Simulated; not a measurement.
Bulk crystal (AlGaN₂) after relaxation:

```yaml
crystal:
  lattice:
    - [3.14668, 0.00000, 0.00000]
    - [-1.57334, 2.72510, 0.00000]
    - [0.00000, 0.00000, 5.09637]
  atoms:
    - { symbol: Al, position: [0.00000, 0.00000, 0.99953] }
    - { symbol: Ga, position: [0.66667, 0.33333, 0.49720] }
    - { symbol: N, position: [0.66667, 0.33333, 0.11256] }
    - { symbol: N, position: [0.00000, 0.00000, 0.62711] }
```

Miller indices refer to the conventional cell of P3m1 (No. 156), a = 3.147 Å, b = 3.147 Å, c = 5.096 Å, α = 90.00°, β = 90.00°, γ = 120.00°. The bulk's gap is 2.82 eV.

Consider the (011) slab of 20 planes, 10.9 Å thick with 15 Å of vacuum as cut; outer planes Al (top) and N (bottom), all atoms relaxed.

Theory: DFT PBEsol, scalar-relativistic, plane waves, PAW. Plane waves to 420 eV, a k mesh through Γ of 9×5×1 on the computed 20-atom cell and Gaussian smearing (0.05 eV); no spin polarisation. The cell repeats along c with a dipole correction in the vacuum.

This cut of an insulator is polar or leaves open shells, so the slab is metallic here; real surfaces compensate by reconstruction or adsorbates. The slab's middle planes relax by over 3 % too, so it holds no bulk-like region.

(1) Predict the surface energy (mean of both faces).

(2) Predict the gap of the slab on the mesh.

(3) Estimate the work function.

(4) Estimate the dipole of the slab along +c, per cell.

(5) The top two planes lie 0.406 Å apart in the bulk. How does relaxation change this?

Spin polarisation was left out, and a magnetic state may lie lower.

## Answers

(1) 4.40 J/m².

(2) None (metal or semimetal).

(3) 4.32 eV (top), 7.35 eV (bottom).

(4) 0.30 e·Å.

(5) The spacing becomes 0.765 Å (+88.5 %).

Wall time of the runs, where recorded: PBEsol cell relaxation (4 atoms), 37 s on one thread; PBEsol single point (2 runs, 4 to 20 atoms), 11 to 71 s each on 1 to 2 threads; PBEsol relaxation (20 atoms), 6.9 min on 2 threads. They ran on various Arm Neoverse and Intel Xeon processors. Launch command of the longest: `dft run input.yaml --threads 2 --pin off --max-ram 5120MiB --backend cpu --events-out ev --progress --plain --runs-dir out`. The times give a sense of scale, and aren't a controlled comparison. The hosts were shared, and the program was a development build.
